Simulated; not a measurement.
**MnAu: the effect of fixed moment**

The system is MnAu.

```xyz
2
Lattice="3.1887 0.0000 0.0000 0.0000 3.1887 0.0000 0.0000 0.0000 3.3099" Properties=species:S:1:pos:R:3 pbc="T T T"
Au    0.0000    0.0000    0.0000
Mn    1.5944    1.5944    1.6549
```

The cell comes from a database or a generator and needn't be the stable form of this composition.

Alike in all runs:

```yaml
Program: an electronic-structure code
Task: single point
Functional: PBEsol
Potentials_or_basis: built-in PAW
Cutoff: "420 eV (not typed: the program's choice for these potentials)"
k_mesh: 7 × 7 × 7
Occupations: fermi-dirac, width 0.05 eV
```

Task: One run gave: energy over the lowest run 934.6 meV/atom; pressure 10.2 GPa. Which fixed moment did it use?
A. 6
B. 4
C. 0
D. 2
E. 5

Result: A.

```csv
fixed moment,spin,starting moments,energy over the lowest run (meV/atom),pressure (GPa)
0,"collinear spin, program default start",-,787.0,-26.1
1,"collinear spin, ferromagnetic start","[0.0, 1.0] μB",718.9,-23.7
2,"collinear spin, ferromagnetic start","[0.0, 2.0] μB",530.7,-20.7
3,"collinear spin, ferromagnetic start","[0.0, 3.0] μB",224.3,-15.3
4,"collinear spin, ferromagnetic start","[0.0, 4.0] μB",0.0,-8.9
5,"collinear spin, ferromagnetic start","[0.0, 5.0] μB",166.3,-0.9
6,"collinear spin, ferromagnetic start","[0.0, 6.0] μB",934.6,10.2
8,"collinear spin, ferromagnetic start","[0.0, 8.0] μB",4528.6,46.9
```

Caveats: the total moment is fixed, so each spin has its own Fermi level; the PAW data sets come from PBE, with cores solved anew for the run's functional, which leaves a small shift of forces and pressure; the thresholds are loose for stress; the pressure on the cell as given is tens of GPa (some runs).

Cost: 8 timed runs behind this (PBEsol single point; inputs of 2 atoms) took 2.3 to 5.5 s of wall time each (median 3.8 s), on 2 threads of Arm Neoverse V1. Launch command: `dft run input.yaml --threads 2 --pin off --max-ram 5632MiB --backend cpu --events-out ev --progress --plain --runs-dir out`. The hosts were shared with other jobs. The program was a development build.
